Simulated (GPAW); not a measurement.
Crystal: ZrTiN2.

```
Zr Ti N
1.0
     3.15874    0.00000    0.00000
     0.00000    3.15874    0.00000
     0.00000    0.00000    4.45966
Zr Ti N
1 1 2
Direct
  0.00000 0.00000 0.00000
  0.50000 0.50000 0.50000
  0.50000 0.50000 0.00000
  0.00000 0.00000 0.50000
```

The cell comes from a database or a generator and needn't be the stable form of this composition.

Base run:

* Program: GPAW 26.7.0
* Functional: PBEsol
* Potentials or basis: PAW data sets generated in the run's folder for this functional
* Cutoff: 800 eV
* Basis: pw
* k mesh: 7 × 7 × 5
* Occupations: fermi-dirac, width 0.05 eV
* Spin: no spin polarisation
* Hubbard terms: Ti d U = 6 eV

Its results: pressure -7.6 GPa.

Question: The run is repeated on the same cell with these changes: hubbard terms from Ti d U = 6 eV to Ti d U = 2 eV. What comes out?

Answer: Pressure -10.1 GPa.

Caveats: U without spin polarisation on a metal has little footing.

Run times: of two timed runs behind this (PBEsol+U band structure; inputs of 4 atoms), the shorter took 1.9 min of wall time and the longer 2.1 min, on one thread of Arm Neoverse V2. The hosts were shared, so the times are rough.
